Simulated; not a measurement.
# BaPbS2O8: ¹⁷O NMR of the central transition

Cell: a Materials Project structure (computed, not necessarily an observed phase), taken as it stands.

```cif
data_BaPbS2O8
_symmetry_space_group_name_H-M 'Pmc2_1'
_symmetry_Int_Tables_number 26
_cell_length_a 5.5099
_cell_length_b 7.1567
_cell_length_c 8.7800
_cell_angle_alpha 90.000
_cell_angle_beta 90.000
_cell_angle_gamma 90.000
loop_
_atom_site_label
_atom_site_type_symbol
_atom_site_symmetry_multiplicity
_atom_site_Wyckoff_symbol
_atom_site_fract_x
_atom_site_fract_y
_atom_site_fract_z
Ba Ba 2 b 0.5000 0.4112 0.3159
Pb Pb 2 a 0.0000 0.0839 0.6876
S5 S 2 b 0.5000 0.0623 0.9357
S7 S 2 a 0.0000 0.4380 0.0636
O9 O 4 c 0.7228 0.9404 0.9204
O11 O 4 c 0.2191 0.5609 0.0803
O17 O 2 b 0.5000 0.1995 0.8081
O19 O 2 a 0.0000 0.2965 0.1896
O21 O 2 b 0.5000 0.1513 0.0871
O23 O 2 a 0.0000 0.3491 0.9113
```

One atom of each set is listed.

Level of theory: DFT, r2SCAN, plane waves and PAW, scalar-relativistic, 500 eV cutoff, Γ-centred 4×3×3 k-points, Fermi–Dirac smearing 0.02 eV.

¹⁷O has I = 5/2 and Q = -25.58 mb (Pyykkö 2018); at 23.5 T its Larmor frequency is ν₀ = 135.7 MHz. Only the quadrupole interaction is simulated: positions count from each site's isotropic chemical shift, and J coupling is left out, as are shift anisotropy and dipolar coupling, which fast spinning averages.

Task: Simulate the second-order pattern (fast magic-angle spinning, Gaussian broadening 0.4 kHz) of site O23 (1 S at 1.48 Å; also 1 Pb at 2.73 Å).

Result: The calculation gives C_Q = -8.71 MHz and η = 0.00, so ν_Q = 1.31 MHz and the centre of gravity lies at -24.7 ppm (-3.35 kHz).

offset (kHz), height and a bar:
```
   -8.713          0 
   -8.456          2 
   -8.199          5 #
   -7.942          6 ##
   -7.685          6 ##
   -7.429          6 ##
   -7.172          6 ##
   -6.915          6 ##
   -6.658          6 ##
   -6.401          7 ##
   -6.145          7 ##
   -5.888          7 ##
   -5.631         11 ###
   -5.374         43 #############
   -5.117         82 ########################
   -4.861         67 ####################
   -4.604         52 ###############
   -4.347         46 ##############
   -4.090         43 #############
   -3.833         41 ############
   -3.576         40 ############
   -3.320         40 ############
   -3.063         41 ############
   -2.806         42 #############
   -2.549         44 #############
   -2.292         48 ##############
   -2.036         53 ################
   -1.779         64 ###################
   -1.522         89 ###########################
   -1.265        100 ##############################
   -1.008         36 ###########
   -0.752          2 #
```

At O23 V_zz points along its bond to S (within 1°).

The largest force is 0.6 eV/Å, so the atoms aren't at the calculated equilibrium and relaxing them would move these values.

Time and hardware: the run behind this (24 atoms in its input) took 2.6 min of wall time on one thread of Arm Neoverse V2. Launch command: `dft run input.yaml --threads 1 --pin off --max-ram 2560MiB --backend cpu --events-out ev --progress --plain --runs-dir out`. The host was shared, and the program was a development build.
